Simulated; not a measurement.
# SnS (101): surface energy and levels

Aim: for SnS, compute energy, relaxation and work function or band edges of the (101) face.

Method: DFT PBE, scalar-relativistic, plane waves, PAW.

1 further run of the same task is left out (set aside as unsound or not needed).

## 1. The structure to begin with

Symmetry: Pnma, No. 62, orthorhombic system. Conventional cell: a = 11.446 Å, b = 4.023 Å, c = 4.454 Å, α = 90.00°, β = 90.00°, γ = 90.00°. Sn (site symmetry m) is surrounded by 3 S at 2.66 to 2.69 Å. S (site symmetry m) is surrounded by 3 Sn at 2.66 to 2.69 Å.

As a file:

```cif
data_structure
_symmetry_space_group_name_H-M 'Pnma'
_symmetry_Int_Tables_number 62
_cell_length_a 11.4455
_cell_length_b 4.0233
_cell_length_c 4.4542
_cell_angle_alpha 90.000
_cell_angle_beta 90.000
_cell_angle_gamma 90.000
_cell_volume 205.11
loop_
_atom_site_label
_atom_site_type_symbol
_atom_site_symmetry_multiplicity
_atom_site_Wyckoff_symbol
_atom_site_fract_x
_atom_site_fract_y
_atom_site_fract_z
_atom_site_occupancy
Sn1 Sn 4 c 0.12154 0.25000 0.13001 1
S1 S 4 c 0.84990 0.25000 0.47744 1
```

It is the result of an earlier relaxation at this level (volume 25.64 Å³/atom; gap on the mesh: 1.05 eV).

## 2. The bulk's band edges

Input file input.yaml:

```yaml
crystal:
  lattice:
    - [11.4455026552, 0.0, 0.0]
    - [0.0, 4.0232844607, 0.0]
    - [0.0, 0.0, 4.454202539]
  atoms:
    - { symbol: Sn, position: [0.1215422495, 0.25, 0.1300059258] }
    - { symbol: Sn, position: [0.3784577505, 0.75, 0.6300059258] }
    - { symbol: Sn, position: [0.6215422495, 0.25, 0.3699940742] }
    - { symbol: Sn, position: [0.8784577505, 0.75, 0.8699940742] }
    - { symbol: S, position: [0.8498958711, 0.25, 0.4774433457] }
    - { symbol: S, position: [0.6501041289, 0.75, 0.9774433457] }
    - { symbol: S, position: [0.3498958711, 0.25, 0.0225566543] }
    - { symbol: S, position: [0.1501041289, 0.75, 0.5225566543] }
basis:
  ecutwfc: 420
kpoints:
  mp_grid: { grid: [4, 8, 6] }
  band_path: { path: [VBM, CBM], npoints: 2 }
hamiltonian:
  xc: pbe
scf:
  occupations: { method: gaussian, width: 0.02 }
output:
  forces: true
  stress: true
  eigenvalues: true
```

Command:

```console
$ dft run input.yaml --threads 4 --pin off --max-ram 10240MiB --backend cpu --events-out ev --progress --plain --runs-dir out
```

Output (excerpt; [...] marks lines left out):

```text
[...]
SCF converged after 6 iterations
Free energy (F): -27708.747633 eV
[...]
E sigma→0 (E₀):  -27708.747633 eV
Fermi energy:    7.855483 eV
[...]
--- Forces (eV/Å), atoms counted from 1 ---
  atom   1  Sn     0.00201595     0.00000000     0.00143695
  atom   2  Sn    -0.00201595     0.00000000     0.00143695
  atom   3  Sn     0.00201595     0.00000000    -0.00143695
  atom   4  Sn    -0.00201595     0.00000000    -0.00143695
  atom   5  S     -0.00042093     0.00000000     0.00103349
  atom   6  S      0.00042093     0.00000000     0.00103349
  atom   7  S     -0.00042093     0.00000000    -0.00103349
  atom   8  S      0.00042093     0.00000000    -0.00103349
[...]
--- Stress (GPa, compression-positive) ---
       -0.014427       0.000000       0.000000
        0.000000      -0.004713       0.000000
        0.000000       0.000000      -0.005749
  P = ⅓ Tr σ = -0.0083 GPa (-0.083 kbar)
--- Band table (eV; the first three rows and the last of 60) ---
[...]
```

It took 33 s on 4 threads of Intel Xeon Platinum 8259CL at 2.50GHz (Skylake/Cascade Lake), shared host; peak memory 0.88 GiB.

It gives the reference energy and the valence top over the mean potential, needed to line up the bands later. Its energy with the smearing taken to zero: -3463.5935 eV/atom.

## 3. Cutting the (101) slab

Miller indices refer to the conventional cell of the relaxed bulk, Pnma (No. 62): a = 11.446 Å, b = 4.023 Å, c = 4.454 Å, α = 90.00°, β = 90.00°, γ = 90.00°.


The slab as cut. Layers, bottom to top:

```csv
plane,atoms per cell,height over the lowest (Å)
1,SnS2,0.00
2,Sn2,1.32
3,SnS2,2.63
4,SnS2,4.15
5,Sn2,5.47
6,SnS2,6.78
7,SnS2,8.30
8,Sn2,9.62
9,SnS2,10.93
10,SnS2,12.45
11,Sn2,13.77
12,SnS2,15.09
```

(Part 1 of 3 ends here.)
